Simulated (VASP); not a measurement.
The system is CuO.

```
Cu O
1.0
     4.16094    0.00000    0.00000
     0.00000    4.16094    0.00000
     0.00000    0.00000    3.88764
Cu O
3 3
Direct
  0.50000 0.00000 0.50000
  0.00000 0.50000 0.50000
  0.00000 0.00000 0.00000
  0.00000 0.00000 0.50000
  0.50000 0.00000 0.00000
  0.00000 0.50000 0.00000
```

Measurements of this composition are mostly on another form, of space group No. 15.

```yaml
Program: VASP 6.6.1
Task: single point
Functional: PBE
Potentials_or_basis: VASP PAW PBE potentials, release 64 (Cu, O)
Cutoff: 520 eV
k_mesh: 7 × 7 × 7
Occupations: fermi-dirac, width 0.05 eV
Spin: no spin polarisation
```

On this cell: pressure 2.3 GPa; largest force under 0.003 eV/Å; band gap on the k mesh none (metal or under the smearing width).

The same run follows on a disturbed copy (atoms moved at random, drawn with an rms of 0.05 Å):

```
Cu O
1.0
     4.16094    0.00000    0.00000
     0.00000    4.16094    0.00000
     0.00000    0.00000    3.88764
Cu O
3 3
Direct
  0.50463 0.00547 0.48906
  0.99872 0.49951 0.49366
  0.01083 0.99558 0.00008
  0.00346 0.99483 0.50227
  0.50448 0.99361 0.99928
  0.00002 0.49581 0.00912
```

Q: What does the disturbed cell give?

A: The energy (extrapolated to zero smearing) moves by +6.8 meV/atom; pressure 2.7 GPa; largest force 0.814 eV/Å; band gap on the k mesh none (metal or under the smearing width).

Forces in eV/Å, atoms in the order of the input:
```
Cu   0.013 -0.030  0.569
Cu  -0.011 -0.146  0.801
Cu  -0.192  0.011  0.010
O    0.033  0.112 -0.124
O    0.107  0.058 -0.469
O    0.050 -0.005 -0.787
```

Stress tensor (GPa, compression positive):
```
2.47 0.01 0.00
0.01 2.46 0.09
0.00 0.09 3.13
```

Caveats: an odd number of electrons without spin polarisation forces a metal; a magnetic or distorted state may lie lower; the run has no spin polarisation; semilocal functionals often make such compounds metallic where correlation or magnetic order opens a gap, which also shifts bond lengths.

Run times: of two timed runs behind this (PBE single point; inputs of 6 atoms), the shorter needed 1.8 min of wall time and the longer 7.8 min, on one MPI rank of Intel Xeon Platinum 8375C (Ice Lake). Launch command: `mpirun -np 1 vasp_std > vasp.out`. The hosts were shared with other jobs.
